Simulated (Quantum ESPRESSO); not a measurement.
BN in Quantum ESPRESSO: the effect of exact exchange

BN:

```
N B
1.0
     2.49824    0.00000    0.00000
    -1.24912    2.16354    0.00000
     0.00000    0.00000    6.63570
N B
2 2
Cartesian
  1.2491 0.7212 1.6589
  0.0000 1.4424 4.9768
  1.2491 0.7212 4.9768
  0.0000 1.4424 1.6589
```

Alike in all runs:

* Program: Quantum ESPRESSO 7.5
* Task: single point
* Functional: PBE0
* Potentials or basis: SG15 PBE 1.2
* Cutoff: 1197 eV
* Density cutoff: 4789 eV
* k mesh: 4 × 4 × 1
* Occupations: fixed
* Spin: no spin polarisation

```csv
exact exchange,gap on the mesh (eV)
0.05,5.15
0.1,5.57
0.15,6.00
0.25,?
0.35,7.73
0.5,9.05
```

Q: What does the run with exact exchange 0.25 give?

A: gap on the mesh 6.86 eV.

Worked out: A straight line through the other rows of the gap on the mesh, of slope 8.67 eV per unit of exact exchange, gives 6.87 eV, against the run's 6.86.

Caveats: all runs use coarse meshes; the mesh is coarse for exact exchange, which widens gaps; an odd mesh through Γ misses points on the zone boundary, where band edges often lie.

Runs at the PBE level aren't shown here.

Timing: 6 timed runs behind this (PBE0 single point; inputs of 4 atoms) took 18 to 38 s of wall time each (median 23 s), on 2 MPI ranks of Intel Xeon Platinum 8259CL (Skylake/Cascade Lake). The hosts were shared with other jobs, which can slow a run.
